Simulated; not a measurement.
## A point defect in Al$_{2}$InN$_{3}$

Computed with an electronic-structure code, DFT PBE, scalar-relativistic, plane waves, PAW. Run with 420 eV cutoff, 2×2×2 k-mesh, shifted by half a step, Gaussian smearing of 0.01 eV, collinear spin.

Host crystal, relaxed:

```
Al In N
1.0
     4.91700   -2.82772    0.00000
     4.91700    2.82772    0.00000
     0.00000    0.00000    5.24941
Al In N
4 2 6
Direct
  0.00843 0.33487 0.99174
  0.66513 0.99157 0.99174
  0.99157 0.66513 0.49174
  0.33487 0.00843 0.49174
  0.32208 0.67792 0.98700
  0.67792 0.32208 0.48700
  0.03669 0.33362 0.35573
  0.66638 0.96331 0.35573
  0.96331 0.66638 0.85573
  0.33362 0.03669 0.85573
  0.29832 0.70168 0.40606
  0.70168 0.29832 0.90606
```

Supercell of 48 atoms, rows in host cell vectors: 1 -1 -1; -1 1 -1; 1 1 0. Atoms relax at the host's cell, keeping the symmetry that the supercell leaves at the site. The cell is small, so energies carry finite-size errors of tenths of an eV. The host's Kohn–Sham gap is 2.16 eV. Atoms are taken from and returned to the elements' standard states. Charged cells are corrected for image charges with the computed static dielectric tensor (mean 10.6) and aligned with the host's potential at far atoms (alignment terms reach 0.19 eV). No band-filling term is added, and the Fermi level counts from the host's valence band top.

The defect is a foreign atom on an In site at (0.322, 0.678, 0.987) of the host cell.

```tsv
charge	E_f at the valence band top (eV)	over the neutral state (eV)	moment (μB)	largest move (Å)	atoms near the site
+1	0.73	-0.30	4.00	0.31	1 N at 1.89 Å, 3 N at 2.00 Å
0	1.03	0.00	5.00	0.17	1 N at 2.02 Å, 3 N at 2.05 Å
-1	3.33	2.30	4.00	0.11	2 N at 2.07 Å, 1 N at 2.19 Å, 1 N at 2.20 Å
```

Among the charges computed the stable one is +1 at the valence band top, changing to 0 at 0.30 eV. In charge -1 the extra carrier would gain by moving to a band edge of the host, so it isn't bound in the gap.

**Question.** Which element is it? Judge by the nearest distance in charge 0 and covalent radii.
A. Zr
B. Bi
C. H
D. Fe
E. Ba

**Answer.** D. The nearest neighbour is N at 2.02 Å, and the summed covalent radii with N are 2.86 Å for Ba, 2.19 Å for Bi, 2.03 Å for Fe, 1.02 Å for H, 2.46 Å for Zr, so Fe fits best. Bonds can miss such sums by a tenth of an ångström or more.

Cost: 4 runs of about 20 core-minutes in all, on Intel Xeon Platinum 8488C (Sapphire Rapids) (shared hosts).